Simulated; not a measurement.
Wanted: the native input for a run.

```
Task                : density of states
Functional          : r2SCAN
Potentials or basis : built-in PAW
Cutoff              : 500 eV (not typed: the program's choice for these potentials)
k mesh              : 8 × 8 × 8
Occupations         : fermi-dirac, width 0.05 eV
Spin                : collinear spin, ferromagnetic start
Starting moments    : [3.0, 0.0, 0.0, 0.0, 0.0] μB
Hubbard terms       : Cr d U = 3 eV
Hubbard projectors  : ortho-atomic (the default)
Double counting     : fll (the default)
```

CrB4:

```
CELL_PARAMETERS angstrom
-1.43585 2.37410 2.74280
1.43585 -2.37410 2.74280
1.43585 2.37410 -2.74280
ATOMIC_POSITIONS crystal
Cr 0.00000 0.00000 0.00000
B 0.53740 0.34410 0.19330
B 0.46260 0.65590 0.80670
B 0.84920 0.65590 0.19330
B 0.15080 0.34410 0.80670
```

These files were run (other wordings do the same):

input.yaml

```yaml
crystal:
  lattice:
    - [-1.43585, 2.3741, 2.7428]
    - [1.43585, -2.3741, 2.7428]
    - [1.43585, 2.3741, -2.7428]
  atoms:
    - { symbol: Cr, position: [0.0, 0.0, 0.0], spin: 3.0 }
    - { symbol: B, position: [0.5374, 0.3441, 0.1933] }
    - { symbol: B, position: [0.4626, 0.6559, 0.8067] }
    - { symbol: B, position: [0.8492, 0.6559, 0.1933] }
    - { symbol: B, position: [0.1508, 0.3441, 0.8067] }
hamiltonian:
  xc: r2scan
  pseudopotentials: { kind: paw }
  hubbard: { sites: [{ species: Cr, l: d, u_eff: 3.0 }] }
magnetization:
  spin_polarized: true
kpoints:
  mp_grid: { grid: [8, 8, 8] }
scf:
  occupations: { method: fermi_dirac, width: 0.05 }
  n_extra_bands: 12
output:
  forces: true
  stress: true
  eigenvalues: true
  dos: { projected: false, de: 0.05, nscf_kmesh: { grid: [12, 12, 12] } }
  write_density: true
  write_potential: true
  elf: true
  volumetric_format: npy
```

Potentials or basis: built-in PAW.

Launch:

```console
$ dft run input.yaml --threads 2 --pin off --max-ram 5632MiB --backend cpu --events-out ev --progress --plain --runs-dir out
```

It gave:

```json
{
 "Pressure": "9.1 GPa",
 "Largest force": "0.727 eV/Å",
 "Band gap on the k mesh": "none (metal or under the smearing width)",
 "Net moment": "1.51 μB per cell",
 "Absolute moment": "2.41 μB per cell",
 "Site moments": "Cr +1.65; B -0.06 μB",
 "Density of states at the Fermi level": "0.83 states/eV per cell"
}
```

Caveat: the magnetic or orbital state may not be the lowest; a cell with one magnetic atom can't hold antiferromagnetic order, which such compounds often take; the PAW data sets come from PBE, with cores solved anew for the run's functional, which leaves a small shift of forces and pressure; the U is typed as a test and isn't derived for this compound.

Run time: 62 s on 2 threads of Arm Neoverse V2, with other jobs on the host, peak memory 0.89 GiB.
